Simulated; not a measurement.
# AgBiSe₂ at several levels of theory

One geometry, relaxed with PBE, and single points on it; plane waves with PAW potentials, scalar-relativistic unless the row names spin-orbit coupling. No spin polarisation. Meshes are on the primitive cell of 4 atoms. Gaps are the least over mesh and band path; pressure is positive in compression. Smearing is Gaussian, 0.01 eV.

```cif
data_structure
_symmetry_space_group_name_H-M 'R-3m:H'
_symmetry_Int_Tables_number 166
_cell_length_a 4.1976
_cell_length_b 4.1976
_cell_length_c 19.8619
_cell_angle_alpha 90.000
_cell_angle_beta 90.000
_cell_angle_gamma 120.000
_cell_volume 303.07
loop_
_atom_site_label
_atom_site_type_symbol
_atom_site_symmetry_multiplicity
_atom_site_Wyckoff_symbol
_atom_site_fract_x
_atom_site_fract_y
_atom_site_fract_z
_atom_site_occupancy
Ag1 Ag 3 a 0.00000 0.00000 0.00000 1
Bi1 Bi 3 b 0.66667 0.33333 0.83333 1
Se1 Se 6 c 0.00000 0.00000 0.74558 1
```

```tsv
level	cutoff (eV)	k mesh	gap (eV)	pressure (GPa)	rough cost with bands (core-min)
PBE	420	12×12×12	0.18	0.0	2
```

**Question.** What do r2SCAN, PBE with spin-orbit coupling, PBEsol give on the same cell?

**Answer.**
```tsv
level	cutoff (eV)	k mesh	gap (eV)	pressure (GPa)	rough cost with bands (core-min)
r2SCAN	500	12×12×12	0.49	-1.2	4
PBE with spin-orbit coupling	420	12×12×12	0.02	0.3	6
PBEsol	420	12×12×12	0.10	-3.5	2
```

Spin-orbit coupling is left out except in a row that names it, which matters for the bands of heavy elements.